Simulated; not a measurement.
**Sn2Pt: the effect of target pressure**

Sn2Pt:

```xyz
3
Lattice="0.0000 3.2125 3.2125 3.2125 0.0000 3.2125 3.2125 3.2125 0.0000" Properties=species:S:1:pos:R:3 pbc="T T T"
Pt    0.0000    0.0000    0.0000
Sn    4.8187    4.8187    4.8187
Sn    1.6062    1.6062    1.6062
```

Alike in all runs:

| Item | Value |
| --- | --- |
| Program | unnamed code |
| Task | relaxation of cell and atoms |
| Functional | r2SCAN |
| Potentials or basis | built-in PAW |
| Cutoff | 500 eV (not typed: the program's choice for these potentials) |
| k mesh | 7 × 7 × 7 |
| Occupations | fermi-dirac, width 0.05 eV |
| Spin | no spin polarisation |

Each run relaxes the cell or the atoms first.

```csv
target pressure,relaxed volume (Å³/atom)
0 GPa,22.72
2 GPa,22.33
5 GPa,?
10 GPa,21.05
20 GPa,19.84
30 GPa,18.94
```

Q: What does the run with target pressure 5 GPa give?

A: Relaxed volume 21.80 Å³/atom.

Worked out: In Murnaghan's law V^(-B') rises as a straight line in P. The other rows fit best with B' = 4.1, V0 = 22.72 Å³/atom and B0 = 111 GPa, which gives 21.80 Å³/atom at 5 GPa, against the run's 21.80.

Caveats: the plane-wave basis is chosen anew once the cell has moved, so the energies of steps on either side of that aren't comparable; the PAW data sets come from PBE, with cores solved anew for the run's functional, which leaves a small shift of forces and pressure.

Time and hardware: 6 timed runs behind this (r2SCAN cell relaxation; inputs of 3 atoms) took 14 to 20 s of wall time each (median 17 s), on 2 threads of Arm Neoverse V1. Launch command: `dft run input.yaml --threads 2 --pin off --max-ram 5632MiB --backend cpu --events-out ev --progress --plain --runs-dir out`. The hosts were shared, and the program was a development build.
